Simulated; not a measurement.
A plane-wave DFT run (scalar-relativistic PAW potentials unless the input names others): input and command.

```yaml
crystal:
  lattice:
    - [8.205140644, 0.0, 8.205140644]
    - [8.205140644, 8.205140644, 0.0]
    - [0.0, 8.205140644, 8.205140644]
  atoms:
    - { symbol: Si, position: [0.2501093486, 0.250061593, 0.2498939709] }
    - { symbol: Si, position: [0.2515458531, 0.5805134991, 0.2511677858] }
    - { symbol: Si, position: [0.2515267844, 0.916973839, 0.251139856] }
    - { symbol: Si, position: [0.5805852105, 0.2514533964, 0.2511755315] }
    - { symbol: Si, position: [0.5833642496, 0.5832653141, 0.2503520586] }
    - { symbol: Si, position: [0.5806149987, 0.9170209785, 0.2511473482] }
    - { symbol: Si, position: [0.9170652981, 0.2514291977, 0.2511390033] }
    - { symbol: Si, position: [0.9171004145, 0.5805509029, 0.2511389416] }
    - { symbol: Si, position: [0.909761399, 0.9096957735, 0.271013192] }
    - { symbol: Si, position: [0.2515548686, 0.2514586349, 0.5802762164] }
    - { symbol: Si, position: [0.2507391284, 0.5832921768, 0.5829376745] }
    - { symbol: Si, position: [0.2515319893, 0.9169574809, 0.5802932142] }
    - { symbol: Si, position: [0.5833926178, 0.2506338766, 0.5829408137] }
    - { symbol: Si, position: [0.5833729792, 0.5832731905, 0.5829349531] }
    - { symbol: Si, position: [0.5820792343, 0.9182207031, 0.5817036969] }
    - { symbol: Si, position: [0.9170495626, 0.2514345374, 0.5802994171] }
    - { symbol: Si, position: [0.9183405578, 0.581975956, 0.581679685] }
    - { symbol: Si, position: [0.9183406646, 0.9182293211, 0.5816742832] }
    - { symbol: Si, position: [0.2515642917, 0.251468091, 0.9166370756] }
    - { symbol: Si, position: [0.2515601481, 0.5805035012, 0.9166835738] }
    - { symbol: Si, position: [0.2714364707, 0.9096736748, 0.9094092778] }
    - { symbol: Si, position: [0.5805751526, 0.2514679357, 0.9166977722] }
    - { symbol: Si, position: [0.5820855337, 0.5819980259, 0.9179254573] }
    - { symbol: Si, position: [0.5820740051, 0.9182212193, 0.9179308999] }
    - { symbol: Si, position: [0.9097399926, 0.2713776727, 0.9094061776] }
    - { symbol: Si, position: [0.9183417061, 0.5819688589, 0.9179384915] }
    - { symbol: Si, position: [0.9097499879, 0.9096819443, 0.9094434418] }
    - { symbol: Si, position: [0.1668937348, 0.166804229, 0.1664655566] }
    - { symbol: Si, position: [0.1669311488, 0.4999554527, 0.1665114555] }
    - { symbol: Si, position: [0.1726968775, 0.8275703319, 0.1723004597] }
    - { symbol: Si, position: [0.4999988334, 0.166856077, 0.1665278077] }
    - { symbol: Si, position: [0.50024976, 0.5001564793, 0.1672949826] }
    - { symbol: Si, position: [0.5002349313, 0.8325476806, 0.1672966951] }
    - { symbol: Si, position: [0.8276471477, 0.1726222928, 0.1722853936] }
    - { symbol: Si, position: [0.8326476624, 0.5001373126, 0.167300604] }
    - { symbol: Si, position: [0.8276924249, 0.8276289132, 0.1722928334] }
    - { symbol: Si, position: [0.1668770919, 0.1667870422, 0.4997968401] }
    - { symbol: Si, position: [0.167701616, 0.5001377384, 0.4998449392] }
    - { symbol: Si, position: [0.1676969813, 0.832573236, 0.4998261709] }
    - { symbol: Si, position: [0.5002382806, 0.1675885785, 0.4998563786] }
    - { symbol: Si, position: [0.5002059707, 0.5001015064, 0.4998111893] }
    - { symbol: Si, position: [0.5002338813, 0.8325562654, 0.4998452251] }
    - { symbol: Si, position: [0.8326736931, 0.1675887131, 0.4998299947] }
    - { symbol: Si, position: [0.8326567146, 0.5001370135, 0.4998378613] }
    - { symbol: Si, position: [0.8292946595, 0.8291929966, 0.5125305218] }
    - { symbol: Si, position: [0.1726803041, 0.1726167189, 0.8273266204] }
    - { symbol: Si, position: [0.1677032591, 0.5001454967, 0.8322230586] }
    - { symbol: Si, position: [0.1726949402, 0.8275534136, 0.8273638221] }
    - { symbol: Si, position: [0.500246461, 0.1675896253, 0.8322251475] }
    - { symbol: Si, position: [0.5002565626, 0.5001636871, 0.832216229] }
    - { symbol: Si, position: [0.512921121, 0.8291933247, 0.828908963] }
    - { symbol: Si, position: [0.8276305791, 0.1726195888, 0.8273764707] }
    - { symbol: Si, position: [0.8292834132, 0.5128701696, 0.8288889273] }
    - { symbol: Si, position: [0.8292851174, 0.8291814011, 0.8288986692] }
    - { symbol: K, position: [0.0001971243, 0.0001332804, -0.0002153699] }
total_charge: 1
basis:
  ecutwfc: 420
  xc_grid: 2
kpoints:
  mp_grid: { grid: [2, 2, 2], shift: [0.0, 0.0, 0.0] }
hamiltonian:
  xc: pbe
scf:
  occupations: { method: fixed }
  max_iter: 80
output:
  forces: true
  eigenvalues: true
```

```bash
dft run input.yaml --threads 8 --pin off --max-ram 20480MiB --backend cpu --events-out ev --progress --plain --runs-dir out
```

Abridged log:
```
Basis set: ecut = 420 eV, 21595 PW (Γ), exchange–correlation on 160×160×160 points (8 copies of the dense FFT grid, shifted against one another)
Bands: 167, of which v1, the nominal top of the filled ones, is band 112 counted from 1 (111 counted from 0)
Symmetry: 1 space group operations
k-points: 8
SCF iter   1: F=—  HF=-35873.354450 eV  |F-HF|=—  |Δ(HF+E_count)|=         —  Δρ=2.00e-3  dr2=2.25e-1  ethr=1.77e-3  ⟨swp⟩=5.0  Hψ=4928  notcnv=0  defer=405
SCF iter   2: F=—  HF=-35873.318581 eV  |F-HF|=—  |Δ(HF+E_count)|=   3.59e-2  Δρ=8.15e-4  dr2=2.14e-2  ethr=1.00e-4  ⟨swp⟩=2.9  Hψ=2463  notcnv=0  defer=421
SCF iter   3: F=—  HF=-35873.315122 eV  |F-HF|=—  |Δ(HF+E_count)|=   3.46e-3  Δρ=3.46e-4  dr2=2.05e-3  ethr=9.57e-6  ⟨swp⟩=3.0  Hψ=1872  notcnv=0  defer=127
automatic band count: iteration 3 solves 130 bands in place of 167: the levels show a gap, and the empty bands left out lie too high to hold charge; the band table lists the bands solved (type scf.n_extra_bands for more)
SCF iter   4: F=—  HF=-35873.315395 eV  |F-HF|=—  |Δ(HF+E_count)|=   2.72e-4  Δρ=5.98e-5  dr2=7.02e-5  ethr=9.16e-7  ⟨swp⟩=2.0  Hψ=1826  notcnv=0  defer=127
SCF iter   5: F=—  HF=-35873.315911 eV  |F-HF|=—  |Δ(HF+E_count)|=   5.16e-4  Δρ=1.84e-5  dr2=5.46e-6  ethr=3.13e-8  ⟨swp⟩=2.0  Hψ=1924  notcnv=0  defer=108
SCF iter   6: F=—  HF=-35873.315918 eV  |F-HF|=—  |Δ(HF+E_count)|=   7.23e-6  Δρ=4.03e-6  dr2=3.34e-7  ethr=2.44e-9  ⟨swp⟩=2.0  Hψ=1806  notcnv=0  defer=108
SCF iter   7: F=-35873.315918 eV  HF=-35873.315918 eV  |F-HF|=8.45e-9  |Δ(HF+E_count)|=   2.03e-7  Δρ=8.69e-7  dr2=1.13e-8  ethr=4.46e-11  ⟨swp⟩=13.9  Hψ=5248  notcnv=0
SCF 1 converged in 7 iterations: F = -35873.315918 eV  dr2 = 1.13e-8
SCF converged after 7 iterations
Free energy (F): -35873.315918 eV
Harris-Foulkes:  -35873.315918 eV  (|F-HF|=8.45e-9)
Internal energy: -35873.315918 eV  (E = F + TS)
E sigma→0 (E₀):  -35873.315918 eV
Fermi energy:    6.216923 eV
--- Forces (eV/Å), atoms counted from 1 ---
  atom   1  Si     0.00185833    -0.00056368    -0.00012812
  atom   2  Si     0.00106613    -0.00239491     0.00121077
  atom   3  Si     0.00183606    -0.00074825     0.00151015
  atom   4  Si     0.00118451     0.00108225    -0.00200455
  atom   5  Si    -0.00127938     0.00120928     0.00126252
  atom   6  Si    -0.00191633    -0.00031467    -0.00053677
  atom   7  Si     0.00139930     0.00167230    -0.00083237
  atom   8  Si    -0.00222802    -0.00048904    -0.00028902
  atom   9  Si     0.00272298     0.00024302     0.00079746
  atom  10  Si     0.00024572    -0.00180911    -0.00147313
  atom  11  Si     0.00122887    -0.00206670     0.00236162
  atom  12  Si     0.00160695    -0.00114536     0.00018537
  atom  13  Si     0.00123176     0.00230688    -0.00207045
  atom  14  Si    -0.00163808    -0.00134436    -0.00134497
  atom  15  Si     0.00023104    -0.00064638    -0.00114626
  atom  16  Si     0.00115276     0.00033600    -0.00130346
  atom  17  Si    -0.00009764     0.00036041    -0.00075428
  atom  18  Si    -0.00156614     0.00016936    -0.00027728
  atom  19  Si     0.00017437     0.00147183     0.00186841
  atom  20  Si     0.00049100    -0.00081550     0.00221529
  atom  21  Si    -0.00254488     0.00308500    -0.00343779
  atom  22  Si     0.00061006     0.00173907    -0.00070615
  atom  23  Si    -0.00247476    -0.00022515    -0.00004700
  atom  24  Si     0.00029661     0.00094925     0.00043043
  atom  25  Si    -0.00196544    -0.00344542     0.00294513
  atom  26  Si    -0.00001852     0.00054125    -0.00058476
  atom  27  Si     0.00411953     0.00022409     0.00065494
  atom  28  Si    -0.00254476    -0.00045086    -0.00055979
  atom  29  Si     0.00074038     0.00289682    -0.00224623
  atom  30  Si    -0.00009371     0.00255684     0.00599246
  atom  31  Si     0.00139984    -0.00281046     0.00346719
  atom  32  Si    -0.00249316     0.00012899     0.00003131
  atom  33  Si    -0.00042697     0.00196242     0.00001185
  atom  34  Si    -0.00029559     0.00793026     0.00296895
  atom  35  Si    -0.00048157     0.00015189     0.00191141
  atom  36  Si    -0.01013937     0.00019959     0.00038977
  atom  37  Si    -0.00183966     0.00047832     0.00035721
  atom  38  Si     0.00044918     0.00070625     0.00029351
  atom  39  Si    -0.00028428    -0.00053112     0.00041728
  atom  40  Si     0.00030696     0.00021722     0.00045720
  atom  41  Si     0.00021328    -0.00004253    -0.00001127
  atom  42  Si    -0.00037102    -0.00008746    -0.00108488
  atom  43  Si    -0.00002811     0.00040772    -0.00048876
  atom  44  Si    -0.00044146    -0.00109745    -0.00019518
  atom  45  Si     0.00179841    -0.00090698    -0.00068390
  atom  46  Si     0.00527393    -0.00065744    -0.00017767
  atom  47  Si     0.00035280    -0.00031931    -0.00052163
  atom  48  Si     0.00056113    -0.00561240    -0.00272864
  atom  49  Si     0.00021381    -0.00020852    -0.00022488
  atom  50  Si    -0.00186236    -0.00001192    -0.00007287
  atom  51  Si     0.00076117     0.00017953    -0.00039477
  atom  52  Si     0.00039209    -0.00311840    -0.00751549
  atom  53  Si     0.00004887    -0.00116864     0.00097021
  atom  54  Si     0.00190704     0.00066984     0.00085457
  atom  55  K      0.00115666    -0.00084257     0.00027690
```

One setting here is unusual or wrong in general: fixed occupations typed without regard to the gap (scf.occupations: {"method": "gaussian", "width": 0.02} → {"method": "fixed"}). For this cell it did little harm to the result: the run converged in 7 SCF iterations with an energy at zero smearing within 0.01 meV/atom of the reference's, largest force 0.010 eV/Å, gap on the mesh 0.67 eV. A reference run on usual settings, whose relaxation ended at this geometry, converged, and the end of its own relaxation has largest force 0.010 eV/Å, gap on the mesh 0.67 eV.

Time: 11 s on 8 threads of Intel(R) Xeon(R) Platinum 8259CL CPU @ 2.50GHz (Skylake/Cascade Lake), on a shared host, peak memory 7.6 GiB.